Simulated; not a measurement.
**How far is PAW off for Ge?**

```xyz
2
Lattice="-2.5224 2.5224 1.3691 2.5224 -2.5224 1.3691 2.5224 2.5224 -1.3691" Properties=species:S:1:pos:R:3 pbc="T T T"
Ge    2.5224    0.0000    0.6846
Ge    0.0000    0.0000    1.3691
```

Atom numbers follow the list: Ge1, Ge2.

The conventional cell has a = 5.045 Å, b = 5.045 Å, c = 2.738 Å, α = 90.00°, β = 90.00°, γ = 90.00°. Around Ge (atom 1) lie 6 Ge at 2.61 to 2.74 Å.

Structure from Materials Project entry mp-78 (possibly hypothetical), not relaxed further. The listed cell was then made from it by scaling, straining or moving an atom.

Levels of theory: DFT, r2SCAN, PAW with the program's default frozen-core files, scalar-relativistic; DFT, r2SCAN, all-electron PAW with datasets made for the crystal, scalar-relativistic; DFT, r2SCAN, all-electron LAPW, scalar-relativistic.

For PAW: a Γ-centred 16×16×16 k mesh, Fermi–Dirac smearing of 0.05 eV, cutoff 500 eV, no spin polarisation; the PAW files were made with PBE, and the program remakes their frozen cores for this functional. The crystal-made all-electron datasets (AE datasets) take a cutoff of 260 eV at this cell. LAPW targets a basis error of 0.5 meV/atom. The runs share mesh, smearing and spin set-up. Plane-wave (PAW) pressures include the program's estimate of the Pulay term.

Stress and pressure are positive in compression.

The change that made this cell: volume scaled by 0.9405.

In a metal, gradients converge slowly with the k mesh: the values move by tens of per cent from one mesh to another, at times in sign, so only the comparison on one mesh counts.

| quantity | PAW | AE datasets | LAPW |
| --- | --- | --- | --- |
| pressure (GPa) | 6.23 | 6.17 | 6.17 |
| stress xx (GPa) | 6.06 | 5.99 | 5.99 |
| stress zz (GPa) | 6.59 | 6.53 | 6.53 |
| field gradient Vzz at Ge1 (10²¹ V/m²) | 3.07 | 3.14 | – |

PAW's pressure differs from the LAPW value by +0.06 GPa. Datasets made for the crystal and LAPW share parts of one code, so their agreement isn't an independent check.

Timing: 3 timed runs behind this (inputs of 2 atoms) took 24 to 82 s of wall time each, on one thread (processor not recorded). Launch command: `dft run input.yaml --threads 1 --pin off --max-ram 2048MiB --backend cpu --events-out ev --progress --plain --runs-dir out`. The program was a development build.
